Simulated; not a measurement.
Here is a calculation.

The input input.yaml:

```yaml
crystal:
  lattice:
    - [0.0, 2.78915, 6.14825]
    - [2.75875, 0.0, 6.14825]
    - [2.75875, 2.78915, 0.0]
  atoms:
    - { symbol: Sr, position: [0.0, 0.0, 0.0] }
    - { symbol: As, position: [0.6388, 0.6388, 0.3612] }
    - { symbol: As, position: [0.3612, 0.3612, 0.6388] }
    - { symbol: Fe, position: [0.25, 0.25, 0.25], spin: 3.0 }
    - { symbol: Fe, position: [0.75, 0.75, 0.75], spin: 3.0 }
hamiltonian:
  xc: pbesol
  pseudopotentials: { kind: paw }
magnetization:
  spin_polarized: true
kpoints:
  mp_grid: { grid: [7, 7, 7] }
scf:
  occupations: { method: fermi_dirac, width: 0.05 }
output:
  forces: true
  stress: true
  eigenvalues: true
  write_density: true
  write_potential: true
  elf: true
  volumetric_format: npy
```

Potentials or basis: built-in PAW.

Launch:

```bash
$ dft run input.yaml --threads 2 --pin off --max-ram 5632MiB --backend cpu --events-out ev --progress --plain --runs-dir out
```

(1) Estimate the absolute moment.

(2) What does it give for the site moments?

(3) Estimate the largest force.

## Answers

(1) 3.82 μB per cell.

(2) Sr +0.00; As -0.00; Fe -1.69, +1.69 μB.

(3) 1.032 eV/Å.

Caveat: the PAW data sets come from PBE, with cores solved anew for the run's functional, which leaves a small shift of forces and pressure; forces of over 1 eV/Å show positions far from the minimum, so gaps and moduli don't describe the material at rest; the starting moments weren't kept.

The PBEsol single point behind this (5 atoms in its input) needed 1.8 min (wall time) on 2 threads of Intel Xeon 6975P-C (Granite Rapids), with a peak memory of 1.8 GiB. The host was shared with other jobs. The program was a development build.
